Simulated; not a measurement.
## AlRh: the effect of functional

Crystal: AlRh.

```
CELL_PARAMETERS angstrom
2.91654 0.00000 0.00000
0.00000 2.91654 0.00000
0.00000 0.00000 2.91654
ATOMIC_POSITIONS crystal
Rh 0.50000 0.50000 0.50000
Al 0.00000 0.00000 0.00000
```

The cell comes from a database or a generator and needn't be the stable form of this composition.

The cell isn't the ideal one: volume scaled by 0.94.

Alike in all runs:

| Item | Value |
| --- | --- |
| Program | unnamed code |
| Task | single point |
| Potentials or basis | all-electron LAPW, scalar-relativistic |
| Basis error allowed | 0.001 eV/atom |
| k mesh | 9 × 9 × 9 |
| Occupations | fermi-dirac, width 0.05 eV |
| Spin | no spin polarisation |

One run gave: pressure 13.5 GPa. Which functional did it use?
A. PBEsol
B. LDA
C. r2SCAN

A.

```csv
functional,cutoff,pressure (GPa)
LDA,259 eV (chosen from the basis error),7.9
PBEsol,259 eV (chosen from the basis error),13.5
r2SCAN,258 eV (chosen from the basis error),15.4
```

Runs at the PBE level aren't shown here.

Wall times with 2 atoms in the input: LDA single point, 6 s; PBEsol single point, 7.7 s; r2SCAN single point, 11 s. They ran on one thread of Intel Xeon at 2.7 GHz. Each time covers all that its run computed. The hosts were shared with other jobs. The program was a development build.
